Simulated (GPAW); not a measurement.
# Pt (Fm-3m) in GPAW: notebook, part 2 of 2

GPAW 26.7.0. Earlier steps stand in the parts before.

## Step 3: Relaxation of cell and atoms, PBEsol+D3

run.py

```python
from ase import Atoms
from ase.calculators.mixing import SumCalculator
from ase.filters import FrechetCellFilter
from ase.io import write
from ase.optimize import BFGS
from dftd3.ase import DFTD3
from gpaw import GPAW, PW, setup_paths

setup_paths.insert(0, '.')

atoms = Atoms(['Pt'],
              cell=[[0.0, 1.9609, 1.9609],
                    [1.9609, 0.0, 1.9609],
                    [1.9609, 1.9609, 0.0]],
              scaled_positions=[[0.0, 0.0, 0.0]],
              pbc=True)

calc = GPAW(mode=PW(600),
            xc='PBEsol',
            kpts={'size': (12, 12, 12), 'gamma': True},
            occupations={'name': 'fermi-dirac', 'width': 0.05},
            nbands=17,
            convergence={'density': 1e-05, 'forces': 0.0001},
            maxiter=150,
            txt='gpaw.txt')
atoms.calc = SumCalculator([calc, DFTD3(method='pbesol', damping='d3zero')])
opt = BFGS(FrechetCellFilter(atoms), trajectory='relax.traj', logfile='-')
done = opt.run(fmax=0.02, steps=60)
calc.write('gs.gpw')
write('result.traj', atoms)
print('Converged:', done)
print('Cell:', atoms.cell.cellpar().round(4))
print('Volume:', round(atoms.get_volume(), 4))
print(atoms.get_scaled_positions().round(5))
```

Potentials or basis: PAW data sets generated in the run's folder for this functional, pw.

Launch:

```bash
gpaw-setup -f PBEsol Pt
OMP_NUM_THREADS=1 python run.py
```

gpaw.txt:

```text
__  _  _
 | _ |_)|_||  |
 |__||  | ||/\| - 26.7.0

Input parameters:
  mode=PW(ecut=600.0),
  convergence={'density': 1e-05, 'forces': 0.0001},
  kpts=MonkhorstPack(size=(12, 12, 12), gamma=True),
  maxiter=150,
  nbands=17,
  occupations=Occupations(name='fermi-dirac', width=0.05),
  xc=XC(name='PBEsol')

Diagonalizing LCAO Hamiltonian
Converting LCAO to pw mode

       Pt

Atoms  # Å, Bohr magnetons
|   | symbol |        x |        y |        z |    initial magnetic moments |
|---|--------|----------|----------|----------|-----------------------------|
| 0 |     Pt | 0.000000 | 0.000000 | 0.000000 | ( 0.0000,  0.0000,  0.0000) |

Unit cell  # Å
| periodic |        x |        y |        z |  lengths |    angles |
|----------|----------|----------|----------|----------|-----------|
|      yes | 0.000000 | 1.960900 | 1.960900 | 2.773131 | 60.000000 |
|      yes | 1.960900 | 0.000000 | 1.960900 | 2.773131 | 60.000000 |
|      yes | 1.960900 | 1.960900 | 0.000000 | 2.773131 | 60.000000 |

Number of symmetries: 48
Symmetry operations  # r_c * U_cc + t_c -> r_c
|    | kind |            matrix            |
|----|------|------------------------------|
|  0 |  σ   |  1, 0, 0,  1, 0,-1,  1,-1, 0 |
|  1 |  C2  |  1, 0, 0,  1,-1, 0,  1, 0,-1 |
|  2 |  E   |  1, 0, 0,  0, 1, 0,  0, 0, 1 |
|  3 |  σ   |  1, 0, 0,  0, 0, 1,  0, 1, 0 |
|  4 |  C4  |  1, 0,-1,  1, 0, 0,  1,-1, 0 |
|  5 |  S6  |  1, 0,-1,  1,-1, 0,  1, 0, 0 |
|  6 |  σ   |  1, 0,-1,  0, 1,-1,  0, 0,-1 |
|  7 |  C3  |  1, 0,-1,  0, 0,-1,  0, 1,-1 |
|  8 |  S6  |  1,-1, 0,  1, 0, 0,  1, 0,-1 |
[... 201 lines left out ...]
No gap
No difference between direct/indirect transitions

Stress tensor  # eV/Ang^3
|         x |        y |         z |
|-----------|----------|-----------|
|  0.005729 | 0.000000 | -0.000000 |
|  0.000000 | 0.005729 |  0.000000 |
| -0.000000 | 0.000000 |  0.005729 |

Forces  # eV/Ang
|       x |        y |       z |
|---------|----------|---------|
| 0.00000 | -0.00000 | 0.00000 |  # Pt   0

Interpolating wave functions to new cell

       Pt

Atoms  # Å, Bohr magnetons
|   | symbol |        x |         y |        z |    initial magnetic moments |
|---|--------|----------|-----------|----------|-----------------------------|
| 0 |     Pt | 0.000000 | -0.000000 | 0.000000 | ( 0.0000,  0.0000,  0.0000) |

Unit cell  # Å
| periodic |         x |         y |         z |  lengths |    angles |
|----------|-----------|-----------|-----------|----------|-----------|
|      yes | -0.000000 |  1.937681 |  1.937681 | 2.740295 | 60.000000 |
|      yes |  1.937681 | -0.000000 |  1.937681 | 2.740295 | 60.000000 |
|      yes |  1.937681 |  1.937681 | -0.000000 | 2.740295 | 60.000000 |

Number of symmetries: 48
Symmetry operations  # r_c * U_cc + t_c -> r_c
|    | kind |            matrix            |
|----|------|------------------------------|
|  0 |  σ   |  1, 0, 0,  1, 0,-1,  1,-1, 0 |
|  1 |  C2  |  1, 0, 0,  1,-1, 0,  1, 0,-1 |
|  2 |  E   |  1, 0, 0,  0, 1, 0,  0, 0, 1 |
|  3 |  σ   |  1, 0, 0,  0, 0, 1,  0, 1, 0 |
|  4 |  C4  |  1, 0,-1,  1, 0, 0,  1,-1, 0 |
|  5 |  S6  |  1, 0,-1,  1,-1, 0,  1, 0, 0 |
|  6 |  σ   |  1, 0,-1,  0, 1,-1,  0, 0,-1 |
|  7 |  C3  |  1, 0,-1,  0, 0,-1,  0, 1,-1 |
|  8 |  S6  |  1,-1, 0,  1, 0, 0,  1, 0,-1 |
[... 201 lines left out ...]
No gap
No difference between direct/indirect transitions

Stress tensor  # eV/Ang^3
|         x |         y |         z |
|-----------|-----------|-----------|
| -0.062560 | -0.000000 |  0.000000 |
| -0.000000 | -0.062560 | -0.000000 |
|  0.000000 | -0.000000 | -0.062560 |

Forces  # eV/Ang
|       x |       y |       z |
|---------|---------|---------|
| 0.00000 | 0.00000 | 0.00000 |  # Pt   0

Interpolating wave functions to new cell

       Pt

Atoms  # Å, Bohr magnetons
|   | symbol |        x |        y |        z |    initial magnetic moments |
|---|--------|----------|----------|----------|-----------------------------|
| 0 |     Pt | 0.000000 | 0.000000 | 0.000000 | ( 0.0000,  0.0000,  0.0000) |

Unit cell  # Å
| periodic |         x |        y |        z |  lengths |    angles |
|----------|-----------|----------|----------|----------|-----------|
|      yes | -0.000000 | 1.940590 | 1.940590 | 2.744409 | 60.000000 |
|      yes |  1.940590 | 0.000000 | 1.940590 | 2.744409 | 60.000000 |
|      yes |  1.940590 | 1.940590 | 0.000000 | 2.744409 | 60.000000 |

Number of symmetries: 48
Symmetry operations  # r_c * U_cc + t_c -> r_c
|    | kind |            matrix            |
|----|------|------------------------------|
|  0 |  σ   |  1, 0, 0,  1, 0,-1,  1,-1, 0 |
|  1 |  C2  |  1, 0, 0,  1,-1, 0,  1, 0,-1 |
|  2 |  E   |  1, 0, 0,  0, 1, 0,  0, 0, 1 |
|  3 |  σ   |  1, 0, 0,  0, 0, 1,  0, 1, 0 |
|  4 |  C4  |  1, 0,-1,  1, 0, 0,  1,-1, 0 |
|  5 |  S6  |  1, 0,-1,  1,-1, 0,  1, 0, 0 |
|  6 |  σ   |  1, 0,-1,  0, 1,-1,  0, 0,-1 |
|  7 |  C3  |  1, 0,-1,  0, 0,-1,  0, 1,-1 |
|  8 |  S6  |  1,-1, 0,  1, 0, 0,  1, 0,-1 |
[... 149 lines left out ...]
SCF iterations
|iter     | |      energy | eigst |  dens |force |
|---------|-|-------------|-------|-------|------|
|iter:   1| |   -7.292731 | -2.99 |       |      |
|iter:   2| |   -7.292540 | -6.29 | -2.54 |      |
|iter:   3| |   -7.291863c| -5.12 | -2.59 |      |
|iter:   4| |   -7.291878c| -6.24 | -3.46 |      |
|iter:   5| |   -7.291888c| -5.99 | -3.76 |      |
|iter:   6| |   -7.291888c| -7.53c| -4.75 |      |
|iter:   7| |   -7.291888c| -7.73c| -5.04c|      |
|iter:   8| |   -7.291888c| -8.48c| -6.77c|-24.57c|

Converged in 8 steps
Energy contributions relative to reference atoms: (reference = -500235.591001)
[... 37 lines left out ...]
No gap
No difference between direct/indirect transitions

Stress tensor  # eV/Ang^3
|         x |         y |         z |
|-----------|-----------|-----------|
| -0.053253 | -0.000000 |  0.000000 |
| -0.000000 | -0.053253 |  0.000000 |
|  0.000000 |  0.000000 | -0.053253 |

Forces  # eV/Ang
|       x |        y |        z |
|---------|----------|----------|
| 0.00000 | -0.00000 | -0.00000 |  # Pt   0

# Writing to gs.gpw (mode='')
```

stdout:

```text
Step          Energy          fmax
BFGS:    0       -7.923508        0.833816
BFGS:    1       -7.936706        0.120163
BFGS:    2       -7.936955        0.006406
Converged: True
Cell: [ 2.7444  2.7444  2.7444 60.     60.     60.    ]
Volume: 14.6161
[[0. 0. 0.]]
```

What came out:

```
Free energy                            : -7.9445 eV
Relaxed volume                         : 14.62 Å³/atom
Relaxed cell                           : a = 2.744 Å, b = 2.744 Å, c = 2.744 Å, α = 60.00°, β = 60.00°, γ = 60.00°
Space group after relaxing (to 0.05 Å) : Fm-3m (No. 225)
Energy gained by relaxing              : 13.4 meV/atom
Ionic steps                            : 3
Pressure after relaxing                : -0.1 GPa
Band gap on the k mesh                 : none (metal or under the smearing width)
Dispersion energy per atom             : -0.645 eV
```

Step by step:
```
step  energy change (eV)  largest force (eV/Å)  pressure (GPa)  volume (Å³)
   1              0.0000                0.0000           -8.86        15.08
   2             -0.0132                0.0000            1.32        14.55
   3             -0.0134                0.0000           -0.07        14.62
```

Final structure:
```
Pt
1.0
     0.00000    1.94059    1.94059
     1.94059    0.00000    1.94059
     1.94059    1.94059    0.00000
Pt
1
Direct
  0.00000 0.00000 0.00000
```

Levels at points of the mesh, in eV from the Fermi level:
```csv
k point,band 6,band 7,band 8,band 9,band 10,band 11
"(0.00, 0.00, 0.00)",-3.99,-3.99,-1.72,-1.72,14.97,20.21
"(0.50, 0.50, 0.00)",0.00,0.51,0.51,1.70,9.29,11.61
"(0.50, 0.50, 0.50)",-4.06,-0.64,0.03,0.03,6.12,14.43
```

Caveat: the real-space grid changes only in steps as the cell moves; pairwise dispersion overbinds metals, which lowers pressure and volume. Spin-orbit coupling is left out, which matters for the levels of Pt.

## Step 4: Relaxation of cell and atoms, PBEsol+D3(BJ)

Edit run.py of step 3 so:

```diff
@@ -25,3 +25,3 @@
             txt='gpaw.txt')
-atoms.calc = SumCalculator([calc, DFTD3(method='pbesol', damping='d3zero')])
+atoms.calc = SumCalculator([calc, DFTD3(method='pbesol', damping='d3bj')])
 opt = BFGS(FrechetCellFilter(atoms), trajectory='relax.traj', logfile='-')
```

Launch:

```bash
gpaw-setup -f PBEsol Pt
OMP_NUM_THREADS=1 python run.py
```

Hardware: 1 thread of Arm Neoverse V1, shared host.

Results (log left out):

```
Free energy                            : -8.0717 eV
Relaxed volume                         : 14.62 Å³/atom
Relaxed cell                           : a = 2.745 Å, b = 2.745 Å, c = 2.745 Å, α = 60.00°, β = 60.00°, γ = 60.00°
Space group after relaxing (to 0.05 Å) : Fm-3m (No. 225)
Energy gained by relaxing              : 13.5 meV/atom
Ionic steps                            : 3
Pressure after relaxing                : -0.1 GPa
Band gap on the k mesh                 : none (metal or under the smearing width)
Dispersion energy per atom             : -0.772 eV
```

Step by step:
```
step  energy change (eV)  largest force (eV/Å)  pressure (GPa)  volume (Å³)
   1              0.0000                0.0000           -8.95        15.08
   2             -0.0132                0.0000            1.52        14.54
   3             -0.0135                0.0000           -0.08        14.62
```

Final structure:
```yaml
crystal:
  lattice:
    - [0.00000, 1.94072, 1.94072]
    - [1.94072, 0.00000, 1.94072]
    - [1.94072, 1.94072, 0.00000]
  atoms:
    - { symbol: Pt, position: [0.00000, 0.00000, 0.00000] }
```

Levels at points of the mesh, in eV from the Fermi level:
```tsv
k point	band 4	band 5	band 6	band 7	band 8	band 9	band 10	band 11	band 12	band 13
(0.00, 0.00, 0.00)	-10.55	-3.99	-3.99	-3.99	-1.72	-1.72	14.97	20.21	20.21	20.21
(0.50, 0.50, 0.00)	-7.41	-6.93	0.00	0.51	0.51	1.70	9.29	11.61	11.61	20.41
(0.50, 0.50, 0.50)	-7.62	-4.06	-4.06	-0.64	0.03	0.03	6.12	14.43	19.70	19.70
```

Caveat: the real-space grid changes only in steps as the cell moves; pairwise dispersion overbinds metals, which lowers pressure and volume. The run has no spin-orbit coupling, so splittings on Pt are missing.

## Step 5: Relaxation of cell and atoms, PBEsol+D3(BJ)+ATM

Edit run.py of step 4 so:

```diff
@@ -25,3 +25,3 @@
             txt='gpaw.txt')
-atoms.calc = SumCalculator([calc, DFTD3(method='pbesol', damping='d3bj')])
+atoms.calc = SumCalculator([calc, DFTD3(damping='d3bj', params_tweaks=dict(method='pbesol', atm=True))])
 opt = BFGS(FrechetCellFilter(atoms), trajectory='relax.traj', logfile='-')
```

Launch:

```bash
gpaw-setup -f PBEsol Pt
OMP_NUM_THREADS=1 python run.py
```

Hardware: 1 thread of Arm Neoverse V1, shared host.

It converged, with:

```
Free energy                            : -7.9561 eV
Relaxed volume                         : 14.74 Å³/atom
Relaxed cell                           : a = 2.752 Å, b = 2.752 Å, c = 2.752 Å, α = 60.00°, β = 60.00°, γ = 60.00°
Space group after relaxing (to 0.05 Å) : Fm-3m (No. 225)
Energy gained by relaxing              : 7.2 meV/atom
Ionic steps                            : 3
Pressure after relaxing                : 0.0 GPa
Band gap on the k mesh                 : none (metal or under the smearing width)
Dispersion energy per atom             : -0.651 eV
```

The path:
```tsv
step	energy change (eV)	largest force (eV/Å)	pressure (GPa)	volume (Å³)
1	0.0000	0.0000	-6.56	15.08
2	-0.0070	0.0000	1.11	14.69
3	-0.0072	0.0000	-0.04	14.74
```

Final structure:
```
Pt
1.0
     0.00000    1.94611    1.94611
     1.94611    0.00000    1.94611
     1.94611    1.94611    0.00000
Pt
1
Direct
  0.00000 0.00000 0.00000
```

Levels at points of the mesh, in eV from the Fermi level:
```tsv
k point	band 6	band 7	band 8	band 9	band 10	band 11
(0.00, 0.00, 0.00)	-3.93	-3.93	-1.70	-1.70	14.99	20.17
(0.50, 0.50, 0.00)	0.00	0.50	0.50	1.72	9.20	11.58
(0.50, 0.50, 0.50)	-4.00	-0.61	0.03	0.03	6.06	14.45
```

Caveat: the real-space grid changes only in steps as the cell moves; pairwise dispersion overbinds metals, which lowers pressure and volume.

## Step 6: Overview

| level | gap on the mesh (eV) | pressure (GPa) | relaxed volume (Å³/atom) |
| --- | --- | --- | --- |
| PBEsol | none | 0.1 | 15.02 |
| PBEsol+D3 | none | -0.1 | 14.62 |
| PBEsol+D3(BJ) | none | -0.1 | 14.62 |
| PBEsol+D3(BJ)+ATM | none | 0.0 | 14.74 |

Alike in all rows: task relaxation of cell and atoms; potentials or basis PAW data sets generated in the run's folder for this functional, pw; no spin polarisation; cell relaxed; k mesh 12 × 12 × 12; cutoff (eV) 600; smearing fermi-dirac 0.05 eV.

Caveats: the real-space grid changes only in steps as the cell moves; pairwise dispersion overbinds metals, which lowers pressure and volume (some runs).

Total energies depend on the potentials used, so only differences within one code and one set of settings carry meaning.
